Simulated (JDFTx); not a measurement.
The system is LuH2.

```
Lu H
1.0
     0.00000    2.51650    2.51650
     2.51650    0.00000    2.51650
     2.51650    2.51650    0.00000
Lu H
1 2
Direct
  0.00000 0.00000 0.00000
  0.75000 0.75000 0.75000
  0.25000 0.25000 0.25000
```

| Property | Result |
| --- | --- |
| Program | JDFTx 1.7.0 (patched build) |
| Task | single point |
| Functional | PBE |
| Potentials or basis | PseudoDojo-SR-PBE-0.5-standard |
| Cutoff | 1361 eV |
| Density cutoff | 10885 eV |
| k mesh | 9 × 9 × 9 |
| Occupations | fermi-dirac, width 0.05 eV |
| Spin | no spin polarisation |

On this cell: largest force zero by symmetry; band gap on the k mesh none (metal or under the smearing width).

The same run follows on a disturbed copy (atoms moved at random, drawn with an rms of 0.05 Å):

```
CELL_PARAMETERS angstrom
0.00000 2.51650 2.51650
2.51650 0.00000 2.51650
2.51650 2.51650 0.00000
ATOMIC_POSITIONS crystal
Lu 0.99041 0.99416 0.01584
H 0.75380 0.73408 0.77011
H 0.23361 0.26464 0.24850
```

What does the disturbed cell give?

The energy (extrapolated to zero smearing) moves by +5.7 meV/atom; largest force 0.332 eV/Å; band gap on the k mesh none (metal or under the smearing width).

Forces on the atoms (eV/Å):
```
Lu   0.005 -0.059  0.144
H    0.065 -0.235  0.005
H   -0.070  0.292 -0.141
```

Run times: of two timed runs behind this (PBE single point; inputs of 3 atoms), the shorter took 2.9 min of wall time and the longer 31 min, on one thread of Arm Neoverse V1. Launch command: `jdftx -c 1 -i LuH2.in -o LuH2.out`. The hosts were shared with other jobs.
